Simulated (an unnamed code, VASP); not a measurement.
## Two plane-wave programs on Cd

```
Cd
1.0
    -1.78432    1.78432    1.78432
     1.78432   -1.78432    1.78432
     1.78432    1.78432   -1.78432
Cd
1
Direct
  0.00000 0.00000 0.00000
```

This isn't the form of Cd at room conditions, which is hcp.

Alike in both runs: task single point; functional r2SCANh; dispersion D3(BJ); k mesh 5 × 5 × 5; occupations methfessel-paxton of order 1, width 0.2 eV; spin-orbit coupling, no magnetisation.

```csv
,VASP,unnamed code
version,VASP 6.6.1,unnamed code
potentials or method,"VASP PAW PBE potentials, release 64 (Cd)",unnamed-code PAW
plane-wave cutoff (eV),520,500
valence electrons in the cell,12,20
```

|  | VASP | unnamed code | unnamed code less VASP |
| --- | --- | --- | --- |
| gap on the k mesh at the Fermi level (eV) | none | none | - |
| pressure (GPa) | -3.9 | -4.1 | -0.23 |
| dispersion energy (meV/atom) | -232.2 | -232.3 | -0.12 |

A gap of «none» marks a metal or a gap that the smearing closes. The two sets of potentials don't hold the same shells in valence.

Caveats: the k mesh is coarse (spacing up to 0.50 Å⁻¹), so the values aren't converged, least of all with exact exchange; the PAW data sets were made with another functional, which shifts forces and pressure a little (VASP); pairwise dispersion overbinds metals, which lowers pressure and volume (unnamed code); the PAW data sets come from PBE, with cores solved anew for the run's functional, which leaves a small shift of forces and pressure (unnamed code); the dispersion damping was fitted for another functional or another form of the correction (unnamed code); the thresholds are loose for stress (unnamed code).

How long it took:

- unnamed code: 66 s of wall time on 2 threads of an AMD EPYC (Zen 3), started by `dft run input.yaml --threads 2 --pin off --max-ram 5632MiB --backend cpu --events-out ev --progress --plain --runs-dir out`.

Each time is that of a single run on a host shared with other jobs, which can slow it. A time includes anything else that the run computed. The unnamed code was a development build. These times show the scale of the cost.
